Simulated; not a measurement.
EuNi2As2:

```
Eu As Ni
1.0
    -2.04372    2.04372    5.06339
     2.04372   -2.04372    5.06339
     2.04372    2.04372   -5.06339
Eu As Ni
1 2 2
Direct
  0.00000 0.00000 0.00000
  0.36460 0.36460 0.00000
  0.63540 0.63540 0.00000
  0.25000 0.75000 0.50000
  0.75000 0.25000 0.50000
```

The cell is a database's computed one.

Base run:

- Program: an electronic-structure code
- Functional: PBE
- Potentials or basis: built-in PAW
- Cutoff: 420 eV (not typed: the program's choice for these potentials)
- k mesh: 8 × 8 × 8
- Occupations: fermi-dirac, width 0.05 eV
- Spin: collinear spin, ferromagnetic start
- Starting moments: [10.5, 0.0, 0.0, 1.5, 1.5] μB
- Fixed moment: 13.5 μB

Its results: pressure 18.7 GPa; site moments Eu +7.32; As +0.46; Ni +1.48 μB; largest force 0.262 eV/Å.

Task: The run is repeated on the same cell with these changes: fixed moment from 13.5 μB to 2.2 μB; moments at the start from [10.5, 0.0, 0.0, 1.5, 1.5] to [1.71, 0.0, 0.0, 0.24, 0.24]. What comes out?

Result: Pressure 8.2 GPa; site moments Eu +6.08; As -0.30; Ni -1.12 μB; largest force 0.502 eV/Å.

Caveats: the total moment is fixed, so each spin has its own Fermi level; the thresholds are loose for stress; the starting moments weren't kept (some runs).

Timing: of two timed runs behind this (PBE single point; inputs of 5 atoms), the shorter took 42 s of wall time and the longer 85 s, on 2 threads of Arm Neoverse V1. Launch command: `dft run input.yaml --threads 2 --pin off --max-ram 5632MiB --backend cpu --events-out ev --progress --plain --runs-dir out`. The hosts were shared, so the times are rough. The program was a development build.
